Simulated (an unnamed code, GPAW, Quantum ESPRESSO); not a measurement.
# Fe: programs and potentials compared

```
CELL_PARAMETERS angstrom
2.41537 0.00000 0.00000
1.20126 2.35867 0.00000
0.00726 -0.00016 4.27309
ATOMIC_POSITIONS crystal
Fe 0.13700 0.22948 0.25000
Fe 0.86300 0.77052 0.75000
```

This isn't the form of Fe at room conditions, which is bcc.

Alike in all runs: task single point; functional PBEsol; k mesh 12 × 11 × 6; occupations fermi-dirac, width 0.05 eV; collinear spin, ferromagnetic start; no spin-orbit coupling. Pressure is positive in compression and, in plane waves, holds the error of the finite cutoff.

```
                           program and potentials  plane-wave cutoff (eV)                                    notes  pressure (GPa)  net moment per atom (μB)  largest force (eV/Å)
                Quantum ESPRESSO, GBRV 1.5 PBEsol                     762  16 valence electrons an atom on average          -10.37                      2.57                 0.101
  unnamed, all-electron LAPW, scalar-relativistic                       -                                        -          -11.92                      2.50                 0.072
GPAW, PAW data sets generated for this functional                     600   8 valence electrons an atom on average           -9.97                      2.49                 0.085
```

Force on atom 1 (Fe), eV/Å:

```
                           program and potentials      x       y      z
                Quantum ESPRESSO, GBRV 1.5 PBEsol  0.024  -0.098  0.000
  unnamed, all-electron LAPW, scalar-relativistic  0.028  -0.067  0.000
GPAW, PAW data sets generated for this functional  0.029  -0.081  0.000
```

The pressure spans -11.92 (unnamed code, all-electron LAPW, scalar-relativistic) to -9.97 GPa (GPAW, PAW data sets generated for this functional), with all-electron results at -11.92. The net moment per atom spans 2.49 (GPAW, PAW data sets generated for this functional) to 2.57 μB (Quantum ESPRESSO, GBRV 1.5 PBEsol), with all-electron results at 2.50. The cell lies far from this level's equilibrium. The state is the one that the start led to, which needn't be the lowest.

Differences between rows come from potentials, basis sets and numerical settings, since the functional is the same but for its coding. Runs on potential files found faulty are left out.

Wall-clock times with 2 atoms in the input: PBEsol single point in the unnamed code, 80 s on 2 threads, on Arm Neoverse V2. The times give a sense of scale. The hosts were shared, so the times are rough. The unnamed code was a development build. The version of Quantum ESPRESSO was 7.5.
